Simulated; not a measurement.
Below is a relaxed structure of Sr₂SnO₄. The cell was found from a structure generator's guess, not taken from experiment.

Theory: DFT PBE, scalar-relativistic, plane waves, PAW. Cutoff 420 eV, Γ-centred mesh, Gaussian smearing, no spin polarisation.

```cif
data_structure
_symmetry_space_group_name_H-M 'P 1'
_symmetry_Int_Tables_number 1
_cell_length_a 5.8375
_cell_length_b 5.8375
_cell_length_c 4.5837
_cell_angle_alpha 90.000
_cell_angle_beta 90.000
_cell_angle_gamma 90.000
_cell_volume 156.19
loop_
_atom_site_label
_atom_site_type_symbol
_atom_site_fract_x
_atom_site_fract_y
_atom_site_fract_z
_atom_site_occupancy
Sr1 Sr 0.50000 0.00000 0.00000 1
Sr2 Sr 0.00000 0.50000 0.00000 1
Sn1 Sn 0.00000 0.00000 0.50000 1
O1 O 0.12925 0.50000 0.50000 1
O2 O 0.87075 0.50000 0.50000 1
O3 O 0.50000 0.12925 0.50000 1
O4 O 0.50000 0.87075 0.50000 1
```

Energies over the elements count from the elements' standard structures at the same level (O₂ as a molecule), with no fitted energy shifts. The references include grey tin.

(1) What space group does it have?

(2) How far does it lie from the elements in energy?

(3) Is it a metal?

Answers

(1) P4/mmm (No. 123). Conventional cell: a = 5.837 Å, c = 4.584 Å. Sr is surrounded by 4 O at 2.41 Å and 4 Sn at 3.71 Å; around Sn lie 8 O at 3.01 Å and 8 Sr at 3.71 Å; O is surrounded by 1 O at 1.51 Å, 2 Sr at 2.41 Å and 2 Sn at 3.01 Å.

(2) −0.93 eV/atom.

(3) Yes, bands cross the Fermi level on the 6×6×8 mesh.

The last run used a 6×6×8 mesh (in the run's order of axes) for its 7-atom cell and Gaussian smearing of 0.10 eV. Symmetry constrained the relaxation, so the result can be a saddle point. Another cell of Sr2SnO4 relaxed alike, in I4/mmm (a cell as deposited in COD), lies 1.43 eV/atom lower, so this cell isn't the stable form at this level.

Wall times with 7 atoms in the input, where recorded: PBE single point, 8.2 s; PBE cell relaxation (3 runs), 69 s to 2.5 min each. They ran on one thread of Intel Xeon at 2.7 GHz. Launch command: `dft run input.yaml --threads 1 --pin off --max-ram 2560MiB --backend cpu --events-out ev --progress --plain --runs-dir out`. Each time covers all that its run computed. The hosts were shared, and the program was a development build.
